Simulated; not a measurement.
Crystal: TiNi.

```xyz
4
Lattice="2.8837 0.0000 0.0000 0.0000 4.1062 0.0000 -0.6446 0.0000 4.6227" Properties=species:S:1:pos:R:3 pbc="T T T"
Ni   -0.0011    3.0796    0.8080
Ni    2.2402    1.0266    3.8146
Ti    1.5161    1.0266    1.3017
Ti    0.7230    3.0796    3.3209
```

Base run:

* Program: an electronic-structure code
* Functional: PBEsol
* Potentials or basis: built-in PAW
* Cutoff: 420 eV (not typed: the program's choice for these potentials)
* k mesh: 8 × 6 × 5
* Occupations: fermi-dirac, width 0.05 eV
* Spin: collinear spin, ferromagnetic start
* Starting moments: [1.0, 1.0, 1.0, 1.0] μB
* Fixed moment: 4 μB

Its results: pressure -0.6 GPa; site moments Ni +0.60; Ti +0.89 μB; largest force 0.631 eV/Å.

The run is repeated on the same cell with these changes: fixed moment from 4 μB to 1 μB; moments at the start from [1.0, 1.0, 1.0, 1.0] to [0.25, 0.25, 0.25, 0.25]. What comes out?

Pressure -5.5 GPa; site moments Ni +0.14; Ti +0.24 μB; largest force 0.091 eV/Å.

Caveats: the total moment is fixed, so each spin has its own Fermi level; the PAW data sets come from PBE, with cores solved anew for the run's functional, which leaves a small shift of forces and pressure; the thresholds are loose for stress.

Time and hardware: of two timed runs behind this (PBEsol single point; inputs of 4 atoms), the shorter took 35 s of wall time and the longer 37 s, on 2 threads of Intel Xeon at 2.5 GHz (Skylake/Cascade Lake). The hosts were shared with other jobs. The program was a development build.
